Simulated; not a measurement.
Runs of the program on Fe2Si. The structure is tetragonal, space group I4/mmm (No. 139). Conventional cell: a = 2.695 Å, b = 2.695 Å, c = 8.905 Å, α = 90.00°, β = 90.00°, γ = 90.00°. Fe (site symmetry 4mm) has 4 Si at 2.38 Å and 8 Fe at 2.49 to 2.69 Å as nearest neighbours. Si (site symmetry 4/mmm) has 8 Fe at 2.38 Å and 4 Si at 2.69 Å as nearest neighbours. The cell comes from a database or a generator and needn't be the stable form of this composition.

| cell | pressure (GPa) | moment (μB) |
| --- | --- | --- |
| relaxed to 5 GPa | 5.0 | 2.21 |
| relaxed to 10 GPa | 10.0 | 2.16 |
| relaxed to 20 GPa | 20.0 | (b) |
| relaxed to 30 GPa | 30.0 | 1.96 |
| relaxed | 0.0 | (a) |

Alike in all rows: task relaxation of cell and atoms; level PBEsol; potentials or basis all-electron LAPW, scalar-relativistic; spin collinear, ferromagnetic start; k mesh 14 × 14 × 14; smearing fermi-dirac 0.05 eV; basis error allowed 0.002 eV/atom.

Q: Fill in the values left out.

A: (a) 2.26; (b) 2.07.

Time and hardware: 5 timed runs behind this (PBEsol cell relaxation; inputs of 3 atoms) took 2.2 to 3.1 min of wall time each (median 2.7 min), on 4 threads of Arm Neoverse V2. The hosts were shared, and the program was a development build.
